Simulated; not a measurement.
# Defect calculation, host CdTe

Theory: DFT PBE, scalar-relativistic, plane waves, PAW. Run with 420 eV cutoff, 2×2×2 k-mesh, shifted by half a step, Gaussian smearing of 0.01 eV, collinear spin in charge 0 alone.

Host crystal, relaxed:

```yaml
crystal:
  lattice:
    - [4.67673, 0.00000, 0.00000]
    - [-2.33837, 4.05017, 0.00000]
    - [0.00000, 0.00000, 7.66549]
  atoms:
    - { symbol: Cd, position: [0.33333, 0.66667, 0.00022] }
    - { symbol: Cd, position: [0.66667, 0.33333, 0.50022] }
    - { symbol: Te, position: [0.33333, 0.66667, 0.37478] }
    - { symbol: Te, position: [0.66667, 0.33333, 0.87478] }
```

Supercell of 48 atoms, rows in host cell vectors: 0 -2 -1; -2 0 -1; 2 2 -1. Atoms relax at the host's cell, keeping the symmetry that the supercell leaves at the site. The cell is small, so energies carry finite-size errors of tenths of an eV. The host's Kohn–Sham gap is 0.61 eV. Atoms are taken from and returned to the elements' standard states. Charged cells are corrected for image charges with the computed static dielectric tensor (mean 12.1) and aligned with the host's potential at far atoms (alignment terms reach 0.02 eV). No band-filling term is added, and the Fermi level counts from the host's valence band top.

Spin-orbit coupling is left out, which matters for the bands and energies of heavy elements.

The defect is a foreign atom on a Cd site at (0.333, 0.667, 0.000) of the host cell.

| charge | E_f at the valence band top (eV) | over the neutral state (eV) | moment (μB) | largest move (Å) | atoms near the site |
| --- | --- | --- | --- | --- | --- |
| +1 | -0.25 | -1.21 | 0.00 | 0.06 | 3 Te at 2.86 Å, 1 Te at 2.87 Å |
| 0 | 0.96 | 0.00 | 0.50 | 0.12 | 3 Te at 2.97 Å, 1 Te at 2.98 Å |
| -1 | 2.39 | 1.43 | 0.00 | 0.30 | 3 Te at 3.14 Å, 1 Te at 3.15 Å |

Among the charges computed the stable one is +1 at the valence band top and stays so across the gap. In charge 0, -1 the extra carrier would gain by moving to a band edge of the host, so it isn't bound in the gap. In charge 0 the cell has partly filled bands: a level of the defect may be part filled, the carrier may sit in the host's bands, or levels may cross between the k points, so transitions that involve it are doubtful. Fractional moments come from partly filled bands of the small cell.

(1) Which element is it? Judge by the nearest distance in charge 0 and covalent radii.
A. P
B. Be
C. In
D. Zn
E. Co

Results:

(1) C. The nearest neighbour is Te at 2.97 Å, and the summed covalent radii with Te are 2.34 Å for Be, 2.64 Å for Co, 2.80 Å for In, 2.45 Å for P, 2.60 Å for Zn, so In fits best. Bonds can miss such sums by a tenth of an ångström or more.

Run times: 7 of the runs behind this took 10 s to 13 min of wall time each (median 2.2 min), on 1 to 4 threads of Intel Xeon Platinum 8488C (Sapphire Rapids) or Intel Xeon at 2.5 GHz (Skylake/Cascade Lake), where recorded. Of these: PBE single point, 2.2 min on 4 threads; PBE relaxation (3 runs), 5.4 to 13 min each on 4 threads. Launch command of the longest: `dft run input.yaml --threads 4 --pin off --max-ram 10240MiB --backend cpu --events-out ev --progress --plain --runs-dir out`. This isn't a like-for-like benchmark. Some machines were shared, and the program was a development build.
